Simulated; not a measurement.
**ZnSe (F-43m), generalised stacking fault**

Computed with DFT PBE, scalar-relativistic, plane waves, PAW. The runs took a 420 eV cutoff, a Γ-centred 8×8×3 mesh and Gaussian smearing (0.05 eV). No spin polarisation. Energies are free energies at this smearing, counted from the undisturbed cell; pressure is positive in compression.

The starting cell (relaxed at this level):

```xyz
6
Lattice="2.8659 -2.8659 0.0000 2.8659 0.0000 -2.8659 5.7318 5.7318 5.7318" Properties=species:S:1:pos:R:3 pbc="T T T"
Zn    4.5379    4.5379    4.5379
Zn    4.5379    1.6720    1.6720
Zn    4.5379   -1.1939   -1.1939
Se    8.8368    3.1049    3.1049
Se    3.1049    3.1049    3.1049
Se    3.1049    0.2390    0.2390
```

The cut lies on the cell's a–b face, a (1 -1 1) plane (indices in the standard cell, whose axes needn't be the Cartesian ones shown) of area 14.23 Å², between layers 2.48 Å apart. Vector c is tilted by f times 1·a + 0·b (length 4.053 Å) with the atoms' Cartesian places fixed: one unrelaxed fault a cell.

| f | γ (mJ/m²) |
| --- | --- |
| 0.0000 | 0 |
| 0.1000 | 50 |
| 0.2000 | 205 |
| 0.3000 | 446 |
| 0.4000 | 685 |
| 0.5000 | 790 |

Task: Predict the gap on the mesh (eV) at each point.

Result:
```
     f gap on the mesh (eV)
0.0000                  1.15
0.1000                  1.04
0.2000                  0.89
0.3000                  0.72
0.4000                  0.57
0.5000                  0.50
```

Cost: 6 runs of about 2.9 core-minutes in all, on Intel Xeon 6975P-C (Granite Rapids) (shared hosts).